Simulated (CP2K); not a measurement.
# TiMo under changes of volume

One of the cells (15.989 Å³/atom); the others are scaled copies at fixed shape and fractional positions:

```xyz
2
Lattice="2.8480 0.0000 0.0000 -1.0647 2.6415 0.0000 0.0000 0.0000 4.2507" Properties=species:S:1:pos:R:3 pbc="T T T"
Mo    0.0000    0.0000    0.0000
Ti    0.8917    1.3208    2.1254
```

The cell comes from a database or a generator and needn't be the stable form of this composition.

| Quantity | Value |
| --- | --- |
| Program | CP2K 2026.2 |
| Functional | PBEsol |
| Potentials or basis | POTENTIAL_UZH Mo GTH-PBE-q14, Ti GTH-PBE-q12; TZVP-MOLOPT-PBE-GTH basis |
| Density cutoff | 6123 eV |
| k mesh | 10 × 10 × 6 |
| Occupations | fermi-dirac, width 0.05 eV |
| Spin | no spin polarisation |

```csv
volume (Å³/atom),energy over the lowest point (meV/atom),pressure (GPa)
15.030,7.89,6.2
15.350,0.00,1.9
15.669,?,?
15.989,8.01,-5.5
16.309,22.29,-8.6
16.629,42.58,-11.5
16.948,68.33,-14.1
```

Question: What does the run at 15.669 Å³/atom give?

Answer: Energy over the lowest point 0.37 meV/atom; pressure -1.9 GPa.

Worked out: A Birch-Murnaghan fit of order 3 (a polynomial in V^(-2/3)) to the other rows has its minimum at 15.50 Å³/atom with B0 = V·E''(V) = 189 GPa and B' = 3.9 at fixed shape and positions, which overstates the stiffness. It gives 0.32 meV/atom at 15.669 Å³/atom, against the run's 0.37, and -dE/dV = -2.0 GPa, against -1.9.

Energies are extrapolated to zero smearing.

Caveats: the potentials were made for another functional, which shifts forces and pressure; the basis of atomic orbitals isn't converged, which shifts pressures, moduli and gaps.

Cost: 7 timed runs behind this (PBEsol single point; inputs of 2 atoms) needed 2 to 2.6 min of wall time each (median 2.5 min), on one thread of Arm Neoverse V2. Launch command: `OMP_NUM_THREADS=1 cp2k.psmp -i timo_eos.inp -o timo_eos.out`. The hosts were shared with other jobs.
